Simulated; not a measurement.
# Pt: the effect of functional

Crystal: Pt.

```
Pt
1.0
     2.74214    0.00000    0.00000
    -1.37107    2.37476    0.00000
     0.00000    0.00000    4.75997
Pt
2
Direct
  0.33333 0.66667 0.25000
  0.66667 0.33333 0.75000
```

This isn't the form of Pt at room conditions, which is fcc.

The cell isn't the ideal one: volume scaled by 0.98.

Alike in all runs:

| Property | Result |
| --- | --- |
| Program | unnamed code |
| Task | single point |
| Potentials or basis | all-electron LAPW, scalar-relativistic |
| Basis error allowed | 0.001 eV/atom |
| k mesh | 11 × 11 × 6 |
| Occupations | fermi-dirac, width 0.05 eV |
| Spin | no spin polarisation |

```tsv
functional	cutoff	pressure (GPa)
LDA	277 eV (chosen from the basis error)	-11.0
PBEsol	277 eV (chosen from the basis error)	?
r2SCAN	278 eV (chosen from the basis error)	-1.2
```

**Question.** What does the run with functional PBEsol give?

**Answer.** Pressure -5.9 GPa.

Runs at the PBE level aren't shown here.

Wall time of the runs with 2 atoms in the input: PBEsol single point, 37 s; LDA single point, 46 s; r2SCAN single point, 52 s. They ran on one thread of Intel Xeon at 2.7 GHz. This isn't a like-for-like benchmark. The hosts were shared, and the program was a development build.
